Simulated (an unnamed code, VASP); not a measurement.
# BN in two plane-wave programs, part 2 of 3

Wanted: the spread between two codes on one cell, functional and k mesh. The structure shown comes from an earlier run, which isn't shown and may have moved the atoms alone.

VASP 6.6.1 and the unnamed code.

So far: Set-up; the unnamed code: elastic constants, LDA, pair 1.

## Step 3: VASP: elastic constants, LDA, pair 1

Level of this step: LDA; plane waves and PAW (B, N) (VASP).

The same cell, functional (in two slightly different forms), mesh and smearing now go to VASP, with its own data sets.

Lines of VASP's logs that name or quote its potential files are left out.

Input file INCAR:

```
SYSTEM = BN
PREC = Accurate
ENCUT = 600
EDIFF = 1E-08
NELM = 120
ISMEAR = 0
SIGMA = 0.02
LREAL = .FALSE.
ALGO = Normal
GGA = PW92
NBANDS = 14
LORBIT = 11
LWAVE = .FALSE.
LCHARG = .FALSE.
ISIF = 3
IBRION = 6
NFREE = 2
POTIM = 0.015
NSW = 1
LASPH = .TRUE.
GGA_COMPAT = .FALSE.
EFERMI = MIDGAP
KPAR = 2
```

Input file POSCAR:

```
BN
1.0
    2.4889804562      0.0000000000      0.0000000000
   -1.2444902281      2.1555203046      0.0000000000
    0.0000000000      0.0000000000      6.4951750338
B N
2 2
Direct
    0.3333333334      0.6666666668      0.2500000000
    0.6666666668      0.3333333334      0.7500000000
    0.3333333334      0.6666666668      0.7500000000
    0.6666666668      0.3333333334      0.2500000000
```

Input file KPOINTS:

```
Automatic mesh
0
Gamma
9 9 4
0 0 0
```

Potentials, in the order of the species: B and N (LDA family, release 64).

Command:

```
mpirun -np 2 vasp_std
```

Numbers of over 12 decimals in the logs are rounded to 6 here.

Output:

```text
[banner, memory and clock lines left out]
running    2 mpi-ranks, on    1 nodes
 distrk:  each k-point on    1 cores,    2 groups
 distr:  one band on    1 cores,    1 groups

 POSCAR found type information on POSCAR B N
 POSCAR found :  2 types and       4 ions
|                                                                             |
|               ----> ADVICE to this user running VASP <----                  |
|                                                                             |
|     You enforced a specific xc type in the INCAR file but a different       |
|     [... a line on the potential file left out ...]
|     I HOPE YOU KNOW WHAT YOU ARE DOING!                                     |
|                                                                             |

 LDA part: xc-table for (Slater(with rela. corr.)+PW92), standard interpolation
 POSCAR, INCAR and KPOINTS ok, starting setup
 FFT: planning ... GRIDC
 FFT: planning ... GRID_SOFT
 FFT: planning ... GRID
 WAVECAR not read
 entering main loop
       N       E                     dE             d eps       ncg     rms          rms(c)
DAV:   1     0.566429100556E+02    0.56643E+02   -0.90022E+03  1008   0.120E+03
DAV:   2    -0.389279738328E+02   -0.95571E+02   -0.86552E+02  1396   0.241E+02
DAV:   3    -0.426859708589E+02   -0.37580E+01   -0.37315E+01  1356   0.479E+01
DAV:   4    -0.427122594690E+02   -0.26289E-01   -0.26286E-01  1164   0.465E+00
DAV:   5    -0.427125394040E+02   -0.27993E-03   -0.27987E-03  1338   0.449E-01    0.112E+01
DAV:   6    -0.391224909986E+02    0.35900E+01   -0.70834E+00  1152   0.208E+01    0.487E+00
DAV:   7    -0.387517373170E+02    0.37075E+00   -0.48291E-01  1278   0.539E+00    0.297E+00
DAV:   8    -0.386342615882E+02    0.11748E+00   -0.30753E-01  1212   0.392E+00    0.428E-01
DAV:   9    -0.386298712645E+02    0.43903E-02   -0.15475E-02  1158   0.995E-01    0.182E-01
DAV:  10    -0.386298478416E+02    0.23423E-04   -0.71116E-04  1248   0.216E-01    0.249E-02
DAV:  11    -0.386298609939E+02   -0.13152E-04   -0.30474E-05  1176   0.480E-02    0.183E-02
DAV:  12    -0.386298604272E+02    0.56669E-06   -0.71543E-06  1152   0.209E-02    0.118E-03
DAV:  13    -0.386298604166E+02    0.10635E-07   -0.34927E-07  1242   0.443E-03    0.494E-04
DAV:  14    -0.386298604218E+02   -0.52571E-08   -0.31318E-09   894   0.493E-04
   1 F= -.38629860E+02 E0= -.38629860E+02  d E =0.000000E+00
[... from here on, the cycles between the ionic steps are left out ...]
   2 F= -.38607352E+02 E0= -.38607352E+02  d E =0.000000E+00
   3 F= -.38605459E+02 E0= -.38605459E+02  d E =0.000000E+00
  12 F= -.38629742E+02 E0= -.38629742E+02  d E =0.000000E+00
  13 F= -.38629742E+02 E0= -.38629742E+02  d E =0.000000E+00
  14 F= -.38625039E+02 E0= -.38625039E+02  d E =0.000000E+00
  15 F= -.38625039E+02 E0= -.38625039E+02  d E =0.000000E+00
  16 F= -.38628306E+02 E0= -.38628306E+02  d E =0.000000E+00
  17 F= -.38628306E+02 E0= -.38628306E+02  d E =0.000000E+00
  18 F= -.38625031E+02 E0= -.38625031E+02  d E =0.000000E+00
  19 F= -.38625031E+02 E0= -.38625031E+02  d E =0.000000E+00
  20 F= -.38628284E+02 E0= -.38628284E+02  d E =0.000000E+00
 Finite differences progress:
  Degree of freedom:  10/ 10
  Displacement:        1/  2
  Total:              19/ 20
 bond charge predicted
       N       E                     dE             d eps       ncg     rms          rms(c)
DAV:   1    -0.386310497226E+02   -0.27661E-02   -0.33080E+00  1204   0.140E+01    0.273E-01
DAV:   2    -0.386290207432E+02    0.20290E-02   -0.15243E-02  1546   0.123E+00    0.157E-01
DAV:   3    -0.386282509370E+02    0.76981E-03   -0.19540E-03  1510   0.448E-01    0.381E-02
DAV:   4    -0.386282833364E+02   -0.32399E-04   -0.38698E-04  1288   0.144E-01    0.107E-02
DAV:   5    -0.386282836021E+02   -0.26575E-06   -0.24740E-06  1576   0.139E-02    0.470E-03
DAV:   6    -0.386282836246E+02   -0.22487E-07   -0.43005E-07  1426   0.623E-03    0.505E-04
DAV:   7    -0.386282836277E+02   -0.31343E-08   -0.36312E-08  1324   0.163E-03
  21 F= -.38628284E+02 E0= -.38628284E+02  d E =0.000000E+00
 Finite differences progress:
  Degree of freedom:  10/ 10
  Displacement:        2/  2
  Total:              20/ 20
```

OUTCAR, selected parts (step 3):

```text
ion  position               nearest neighbor table
   1  0.333  0.667  0.250-   4 1.44   4 1.44   4 1.44
   2  0.667  0.333  0.750-   3 1.44   3 1.44   3 1.44
   3  0.333  0.667  0.750-   2 1.44   2 1.44   2 1.44
   4  0.667  0.333  0.250-   1 1.44   1 1.44   1 1.44

  LATTYP: Found a hexagonal cell.
 ALAT       =     2.4889804562
 C/A-ratio  =     2.6095725331

 Subroutine GETGRP returns: Found 24 space group operations
 (whereof 12 operations were pure point group operations)

The static configuration has the point symmetry D_3d.
 The point group associated with its full space group is D_6h.

 Found     36 irreducible k-points:

   k-points           NKPTS =     36   k-points in BZ     NKDIM =     36   number of bands    NBANDS=     14

   dimension x,y,z NGX =    20 NGY =   20 NGZ =   54
   dimension x,y,z NGXF=    40 NGYF=   40 NGZF=  108

   ENCUT  =  600.0 eV  44.10 Ry    6.64 a.u.   4.97  4.97 12.97*2*pi/ulx,y,z

   NELECT =      16.0000    total number of electrons

 k-points in reciprocal lattice and weights: Automatic mesh
   0.00000000  0.00000000  0.00000000       0.003
   0.11111111  0.00000000  0.00000000       0.019
   0.22222222 -0.00000000  0.00000000       0.019
   0.33333333  0.00000000  0.00000000       0.019
   0.44444444 -0.00000000  0.00000000       0.019
   0.11111111  0.11111111  0.00000000       0.019
   0.22222222  0.11111111  0.00000000       0.037
   0.33333333  0.11111111  0.00000000       0.037
   0.44444444  0.11111111  0.00000000       0.019
[...]
0.33333333  0.22222222  0.50000000       0.037
   0.33333333  0.33333333  0.50000000       0.006

 average (electrostatic) potential at core
       1 -33.8793       2 -33.8798       3 -64.4727       4 -64.4728

 E-fermi :   4.5152

 k-point     1 :       0.0000    0.0000    0.0000
  band No.  band energies     occupation
    ...
      4      -1.6672      2.00000
      5       1.0858      2.00000
      6       1.0858      2.00000
      7       1.1314      2.00000
      8       1.1314      2.00000
      9       7.5042      0.00000
     10      12.7851      0.00000
     11      13.9796      0.00000
     12      13.9796      0.00000
     13      14.1284      0.00000
    ...

 k-point     2 :       0.1111    0.0000    0.0000
  band No.  band energies     occupation
    ...
      4      -1.3664      2.00000
      5       0.1360      2.00000
      6       0.1790      2.00000
      7       0.6309      2.00000
      8       0.6847      2.00000
      9       7.9253      0.00000
     10      12.5973      0.00000
     11      13.7391      0.00000
     12      14.0362      0.00000
     13      14.5857      0.00000
    ...

 k-point     3 :       0.2222   -0.0000    0.0000
  band No.  band energies     occupation
    ...
      4      -2.0600      2.00000
      5      -1.9911      2.00000
      6      -0.4993      2.00000
      7      -0.3316      2.00000
      8      -0.2651      2.00000
      9       8.9924      0.00000
     10      11.6703      0.00000
     11      12.3344      0.00000
     12      13.2254      0.00000
     13      13.9565      0.00000
    ...

  Total        0.0116715      0.0116715     -0.0564682      0.0000000      0.0000000      0.0000000
  in kB        0.5366272      0.5366272     -2.5962712      0.0000000      0.0000000      0.0000000
  external PRESSURE =      -0.5076722 kB  Pullay stress =       0.0000000 kB

  energy-cutoff  :      600.00
  volume of cell :       34.85
      direct lattice vectors                 reciprocal lattice vectors
     2.488980456  0.000000000  0.000000000     0.401770933  0.231962556  0.000000000
    -1.244490228  2.155520305  0.000000000     0.000000000  0.463925113  0.000000000
     0.000000000  0.000000000  6.495175034     0.000000000  0.000000000  0.153960439

 POSITION                                       TOTAL-FORCE (eV/Angst)
 -----------------------------------------------------------------------------------
      0.00000      1.43701      1.62379        -0.000000      0.000000      0.013599
      1.24449      0.71851      4.87138         0.000000      0.000000     -0.204367
      0.00000      1.43701      4.85638         0.000000     -0.000000      0.210218
      1.24449      0.71851      1.62379         0.000000      0.000000     -0.019449
 -----------------------------------------------------------------------------------
    total drift:                               -0.000000     -0.000000      0.000207

  FREE ENERGIE OF THE ION-ELECTRON SYSTEM (eV)
  ---------------------------------------------------
  free  energy   TOTEN  =       -38.6282836277 eV

  energy  without entropy=      -38.6282836277  energy(sigma->0) =      -38.62828363

  SYMMETRIZED ELASTIC MODULI (kBar)
 Direction    XX          YY          ZZ          XY          YZ          ZX
 --------------------------------------------------------------------------------
 XX        9586.1929   1772.2697     15.9787      0.0000      0.0000     -0.0000
 YY        1772.2697   9586.1929     15.9787      0.0000      0.0000      0.0000
 ZZ          15.9787     15.9787    269.3830      0.0000      0.0000      0.0000
 XY           0.0000      0.0000      0.0000   3906.9616     -0.0000     -0.0000
 YZ           0.0000      0.0000      0.0000     -0.0000     50.5201      0.0000
 ZX           0.0000      0.0000      0.0000      0.0000      0.0000     50.5201
 --------------------------------------------------------------------------------

 Eigenvectors and eigenvalues of the dynamical matrix
 ----------------------------------------------------

   1 f  =   41.440575 THz   260.378815 2PiTHz 1382.308807 cm-1   171.384372 meV
             X         Y         Z           dx          dy          dz
      0.000000  1.437014  1.623794     0.000006    0.531180   -0.000000
      1.244490  0.718507  4.871381     0.000006    0.531180   -0.000000
      0.000000  1.437014  4.871381    -0.000005   -0.466741   -0.000000
      1.244490  0.718507  1.623794    -0.000005   -0.466741   -0.000000

   2 f  =   41.440575 THz   260.378815 2PiTHz 1382.308807 cm-1   171.384372 meV
             X         Y         Z           dx          dy          dz
      0.000000  1.437014  1.623794    -0.531180    0.000006   -0.000000
      1.244490  0.718507  4.871381    -0.531180    0.000006   -0.000000
      0.000000  1.437014  4.871381     0.466741   -0.000005    0.000000
      1.244490  0.718507  1.623794     0.466741   -0.000005   -0.000000

   3 f  =   41.439159 THz   260.369915 2PiTHz 1382.261556 cm-1   171.378514 meV
             X         Y         Z           dx          dy          dz
      0.000000  1.437014  1.623794     0.000002   -0.530877    0.000000
      1.244490  0.718507  4.871381    -0.000002    0.530877    0.000000
      0.000000  1.437014  4.871381     0.000002   -0.467087    0.000000
      1.244490  0.718507  1.623794    -0.000002    0.467087    0.000000

   4 f  =   41.439159 THz   260.369915 2PiTHz 1382.261556 cm-1   171.378514 meV
             X         Y         Z           dx          dy          dz
      0.000000  1.437014  1.623794     0.530877    0.000002    0.000000
      1.244490  0.718507  4.871381    -0.530877   -0.000002    0.000000
      0.000000  1.437014  4.871381     0.467087    0.000002   -0.000000
      1.244490  0.718507  1.623794    -0.467087   -0.000002    0.000000

   5 f  =   24.352465 THz   153.011052 2PiTHz  812.310804 cm-1   100.713658 meV
             X         Y         Z           dx          dy          dz
      0.000000  1.437014  1.623794     0.000000   -0.000000    0.529249
      1.244490  0.718507  4.871381    -0.000000    0.000000   -0.529249
      0.000000  1.437014  4.871381    -0.000000    0.000000    0.468930
      1.244490  0.718507  1.623794     0.000000    0.000000   -0.468930

   6 f  =   22.569584 THz   141.808878 2PiTHz  752.840285 cm-1    93.340257 meV
             X         Y         Z           dx          dy          dz
      0.000000  1.437014  1.623794     0.000000    0.000000   -0.531143
      1.244490  0.718507  4.871381    -0.000000   -0.000000   -0.531143
      0.000000  1.437014  4.871381    -0.000000   -0.000000    0.466784
      1.244490  0.718507  1.623794     0.000000    0.000000    0.466784

   7 f  =    3.399036 THz    21.356774 2PiTHz  113.379642 cm-1    14.057278 meV
             X         Y         Z           dx          dy          dz
      0.000000  1.437014  1.623794     0.000000    0.000000   -0.468930
      1.244490  0.718507  4.871381    -0.000000   -0.000000    0.468930
      0.000000  1.437014  4.871381    -0.000000   -0.000000    0.529249
      1.244490  0.718507  1.623794     0.000000    0.000000   -0.529249

   8 f  =    1.489997 THz     9.361927 2PiTHz   49.700950 cm-1     6.162130 meV
             X         Y         Z           dx          dy          dz
      0.000000  1.437014  1.623794    -0.021093   -0.466610    0.000000
      1.244490  0.718507  4.871381     0.021093    0.466610    0.000000
      0.000000  1.437014  4.871381     0.023973    0.530335    0.000000
      1.244490  0.718507  1.623794    -0.023973   -0.530335    0.000000

   9 f  =    1.489997 THz     9.361927 2PiTHz   49.700950 cm-1     6.162130 meV
             X         Y         Z           dx          dy          dz
      0.000000  1.437014  1.623794    -0.466610    0.021093   -0.000000
      1.244490  0.718507  4.871381     0.466610   -0.021093   -0.000000
      0.000000  1.437014  4.871381     0.530335   -0.023973   -0.000000
      1.244490  0.718507  1.623794    -0.530335    0.023973   -0.000000

  10 f/i=    0.000892 THz     0.005606 2PiTHz    0.029760 cm-1     0.003690 meV
             X         Y         Z           dx          dy          dz
      0.000000  1.437014  1.623794    -0.111265   -0.453286    0.000000
      1.244490  0.718507  4.871381    -0.111265   -0.453286    0.000000
      0.000000  1.437014  4.871381    -0.126626   -0.515867    0.000000
      1.244490  0.718507  1.623794    -0.126626   -0.515867    0.000000

  11 f/i=    0.000892 THz     0.005606 2PiTHz    0.029760 cm-1     0.003690 meV
             X         Y         Z           dx          dy          dz
      0.000000  1.437014  1.623794     0.453286   -0.111265    0.000000
      1.244490  0.718507  4.871381     0.453286   -0.111265    0.000000
      0.000000  1.437014  4.871381     0.515867   -0.126626    0.000000
      1.244490  0.718507  1.623794     0.515867   -0.126626    0.000000

  12 f/i=    0.001329 THz     0.008347 2PiTHz    0.044314 cm-1     0.005494 meV
             X         Y         Z           dx          dy          dz
      0.000000  1.437014  1.623794    -0.000000    0.000000    0.466784
      1.244490  0.718507  4.871381    -0.000000    0.000000    0.466784
      0.000000  1.437014  4.871381    -0.000000    0.000000    0.531143
      1.244490  0.718507  1.623794    -0.000000    0.000000    0.531143

 ELASTIC MODULI CONTR FROM IONIC RELAXATION (kBar)
 Direction    XX          YY          ZZ          XY          YZ          ZX
 --------------------------------------------------------------------------------
 XX        -411.6853    411.6853      0.0000      0.0000     -0.0000     -0.0000
 YY         411.6853   -411.6853     -0.0000     -0.0000      0.0000      0.0000
 ZZ           0.0000     -0.0000     -0.0000     -0.0000     -0.0000     -0.0000
 XY           0.0000     -0.0000     -0.0000   -411.6853     -0.0000     -0.0000
 YZ          -0.0000      0.0000     -0.0000     -0.0000     -0.0000     -0.0000
 ZX          -0.0000      0.0000     -0.0000     -0.0000     -0.0000     -0.0000
 --------------------------------------------------------------------------------

 TOTAL ELASTIC MODULI (kBar)
 Direction    XX          YY          ZZ          XY          YZ          ZX
 --------------------------------------------------------------------------------
 XX        9174.5076   2183.9550     15.9787      0.0000     -0.0000     -0.0000
 YY        2183.9550   9174.5076     15.9787     -0.0000      0.0000      0.0000
 ZZ          15.9787     15.9787    269.3830     -0.0000     -0.0000      0.0000
 XY           0.0000     -0.0000     -0.0000   3495.2763     -0.0000     -0.0000
 YZ           0.0000      0.0000     -0.0000     -0.0000     50.5201     -0.0000
 ZX          -0.0000      0.0000      0.0000     -0.0000     -0.0000     50.5201
 --------------------------------------------------------------------------------

 total charge
# of ion       s       p       d       tot
------------------------------------------
    1        0.748   1.462   0.000   2.210
    2        0.748   1.462   0.000   2.210
    3        1.214   2.780   0.000   3.994
    4        1.214   2.780   0.000   3.994
--------------------------------------------------
tot          3.924   8.484   0.000  12.408

[... 2 further parts left out ...]
```

Levels, forces or a CONTCAR printed for this step are those of its last displaced cell, not of the structure at rest.

## Step 4: Side by side

Known differences besides the potentials themselves: the cutoff is 590 eV in the unnamed code and 600 eV in VASP; VASP's log shows a relativistic correction to its local exchange, the unnamed code's none; VASP takes each elastic constant from one size of strain, the unnamed code from those that its log lists. Total energies have different zeros and are not compared.

The two programs side by side:

| quantity | unnamed code | VASP | difference |
| --- | --- | --- | --- |
| C11 (GPa) | 917.4 | 917.5 | +0.00 % |
| C22 (GPa) | 917.4 | 917.5 | +0.00 % |
| C33 (GPa) | 28.1 | 26.9 | +4.30 % |
| C12 (GPa) | 219.2 | 218.4 | +0.35 % |
| C13 (GPa) | 2.4 | 1.6 | +51.82 % |
| C23 (GPa) | 2.4 | 1.6 | +51.82 % |
| C44 (GPa) | 5.4 | 5.0 | +7.13 % |
| C55 (GPa) | 5.4 | 5.0 | +7.13 % |
| C66 (GPa) | 349.1 | 349.5 | -0.12 % |

(Continued in part 3 of 3.)

[Lines on the potential files, build, host, timing and source positions are cut from VASP's logs without a mark.]

[Logs are printed without paths, hosts, clocks, repeated set-up lines and the standing remarks that a program may print on its own settings, such as how far it seeks lower states.]

[Hosts, paths, dates, database ids (printed as entryN), source tags and the programs' standing remarks are cut or masked in the printed files.]

[VASP runs that did not converge can be left out without a line of their own.]
